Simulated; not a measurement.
# Y3Mg: what symmetry allows forces and stress to be

```
Y Mg
1.0
     0.00000    3.91855    3.91855
     3.91855    0.00000    3.91855
     3.91855    3.91855    0.00000
Y Mg
3 1
Direct
  0.50000 0.50000 0.50000
  0.25000 0.25000 0.25000
  0.76914 0.73086 0.76914
  0.00000 0.00000 0.00000
```

The calculation used DFT PBE, scalar-relativistic, plane waves, PAW.

Cutoff 420 eV; k points 8×8×8 on the computed 4-atom cell (Γ-centred); Gaussian smearing, width 0.10 eV; no spin polarisation.

This distorted cell has space group Imm2, with 4 operations.

Question: Without a calculation: in which directions can each atom feel a force?

Answer: A force must be left unchanged by every operation that keeps its atom in place, so it lies in the space that those operations leave fixed. Atoms that the group maps onto each other feel forces of one size.
```json
{"atom": "Y1", "site symmetry": "mm2", "operations at the site": "4", "equivalent to atom": "1", "allowed force (Cartesian)": "along (0.00, 1.00, 0.00)"}
{"atom": "Y2", "site symmetry": "mm2", "operations at the site": "4", "equivalent to atom": "2", "allowed force (Cartesian)": "along (0.00, 1.00, 0.00)"}
{"atom": "Y3", "site symmetry": "mm2", "operations at the site": "4", "equivalent to atom": "3", "allowed force (Cartesian)": "along (0.00, 1.00, 0.00)"}
{"atom": "Mg4", "site symmetry": "mm2", "operations at the site": "4", "equivalent to atom": "4", "allowed force (Cartesian)": "along (0.00, 1.00, 0.00)"}
```

That leaves 4 independent force components of 12, tied by 1 condition that the forces sum to zero, so 3 remain. A relaxation in this cell that keeps the symmetry moves the atoms in these directions alone.

Question: And the stress tensor?

Answer: It must be invariant under the point group, which leaves 3 independent components: yz, xy vanish; xx = zz.

Question: Do the computed values obey this?

Answer: Yes. Forces (eV/Å):
```
Y1   0.000  0.273  0.000
Y2   0.000 -0.007  0.000
Y3   0.000 -0.472  0.000
Mg4  0.000  0.206  0.000
```

Stress (GPa, compression positive, xx yy zz yz xz xy): -0.03 0.07 -0.03 0.00 -0.15 0.00. The program imposes the same operations on density, forces and stress, so this confirms the analysis and is no independent test of the calculation.

Run time: the PBE single point behind this (4 atoms in its input) took 25 s of wall time on one thread (processor not recorded). The program was a development build.
